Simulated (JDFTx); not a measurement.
# Hg: equation of state with PBE

The system is Hg.

```xyz
1
Lattice="-1.8767 1.8767 1.9168 1.8767 -1.8767 1.9168 1.8767 1.8767 -1.9168" Properties=species:S:1:pos:R:3 pbc="T T T"
Hg    0.0000    0.0000    1.9168
```

| Item | Value |
| --- | --- |
| Program | JDFTx 1.7.0 (patched build) |
| Task | equation of state |
| Functional | PBE |
| Potentials or basis | PseudoDojo-SR-PBE-0.5-standard |
| Cutoff | 898 eV |
| Density cutoff | 3592 eV |
| k mesh | 10 × 10 × 10 |
| Occupations | fermi-dirac, width 0.05 eV |
| Spin | no spin polarisation |

| Item | Value |
| --- | --- |
| Equilibrium volume | 29.49 Å³/atom (rough: see the caveat) |
| Bulk modulus at fixed shape and positions | 12.4 GPa (rough) |

Energy against volume, from the lowest point:
```tsv
volume (Å³/atom)	energy (meV/atom)
25.385	28.25
25.925	20.13
26.465	13.67
27.006	8.53
27.546	4.58
28.086	1.76
28.626	0.00
```

Caveat: the minimum lies near or beyond the end of the volumes run; the cell was scaled at fixed shape and fractional positions, which overstates the stiffness of a crystal with free parameters, most of all of layers and chains. Spin-orbit coupling is left out, which matters for the levels of Hg.
